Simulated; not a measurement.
**HfOs: strain energy, fitted**

HfOs, Pm-3m, a = 3.261 Å. The structure is a COD entry; whether it is the stable form wasn't checked. The program: PBE, PAW, 420 eV, Γ-centred 14×14×14 mesh on 2 atoms, Gaussian smearing 0.10 eV; no spin polarisation. Series: equal strain along all axes, cell held, atoms fixed by symmetry; x is the strain in per cent. y is the free energy over the unstrained cell, V0 = 17.333 Å³/atom.

| x (%) | y (meV/atom) |
| --- | --- |
| -4.5 | 253.72 |
| -3.0 | ? |
| -1.5 | 25.49 |
| 0.0 | 0.00 |
| 1.5 | 23.27 |
| 3.0 | 88.69 |
| 4.5 | 190.33 |

Question: Fit y = c2 x² + c3 x³ to the other rows, turn c2 into a modulus, and predict the missing energy.

Answer: Least squares on the rows shown. y = 10.957 x² − 0.34862 x³. In eV per unit strain² c2 is 109.6; the stiffness is B for this strain (E = 9/2 B V0 ε², shape held): 2 × 109.6 × 160.2 / (9 × 17.333) = 225 GPa. At x = -3.0 the fit asked for gives 108.03 meV/atom. The run gave 107.31 meV/atom, so the fit is 0.72 meV/atom too high, 0.28 % of the span of the series, against an rms of 0.31 meV/atom on the fitted rows. With a term in x⁴ added, a fit to the same known rows predicts 107.44 meV/atom, so most of the miss is curvature that the known rows already hold.

Spin–orbit coupling is left out, which can shift energies with elements as heavy as these.

Time and hardware: 7 of the runs behind this (PBE single point; inputs of 2 atoms) needed 5.2 to 6 s of wall time each (median 5.7 s), on one thread (processor not recorded). The program was a development build.
